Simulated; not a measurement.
Straining Ca2Bi

Theory: DFT PBEsol, scalar-relativistic, plane waves, PAW. Run with 420 eV cutoff, 8×8×2 k-mesh, Gaussian smearing of 0.10 eV, no spin polarisation.

The relaxed crystal:

```
CELL_PARAMETERS angstrom
4.78299 0.00000 0.00000
0.00000 4.78299 0.00000
0.00000 0.00000 16.82116
ATOMIC_POSITIONS crystal
Ca 0.00000 0.50000 0.00000
Ca 0.50000 0.00000 0.00000
Ca 0.00000 0.00000 0.32582
Ca 0.50000 0.50000 0.17418
Ca 0.50000 0.00000 0.50000
Ca 0.00000 0.50000 0.50000
Ca 0.50000 0.50000 0.82582
Ca 0.00000 0.00000 0.67418
Bi 0.00000 0.00000 0.13637
Bi 0.50000 0.50000 0.36363
Bi 0.50000 0.50000 0.63637
Bi 0.00000 0.00000 0.86363
```

Deformation: all cell vectors scaled alike, the atoms relaxed, all within the symmetry that the strain leaves. Energies are extrapolated to zero smearing.

Spin–orbit coupling is left out, which can shift energies with elements as heavy as these.

```tsv
strain (%)	ΔE (meV/atom)	a (Å)	b (Å)	c (Å)
-3.0	30.6	4.639	4.639	16.317
-2.0	13.2	4.687	4.687	16.485
-1.0	3.2	4.735	4.735	16.653
+0.0	0.0	4.783	4.783	16.821
+1.0	3.0	4.831	4.831	16.989
+2.0	11.6	4.879	4.879	17.158
+3.0	25.4	4.926	4.926	17.326
```

**Question.** What stiffness (1/V) d²E/dε² at zero strain does a cubic fit over all points give?

**Answer.** A cubic fit gives (1/V) d²E/dε² = 311 GPa at zero strain (nine times the bulk modulus at fixed shape).

Wall-clock times with 12 atoms in the input, where recorded: PBEsol single point, 47 s; PBEsol relaxation (6 runs), 1.9 to 2.9 min each. They ran on one thread of Arm Neoverse V2. Launch command: `dft run input.yaml --threads 1 --pin off --max-ram 2560MiB --backend cpu --events-out ev --progress --plain --runs-dir out`. Each time covers all that its run computed. The hosts were shared, so the times are rough. The program was a development build.
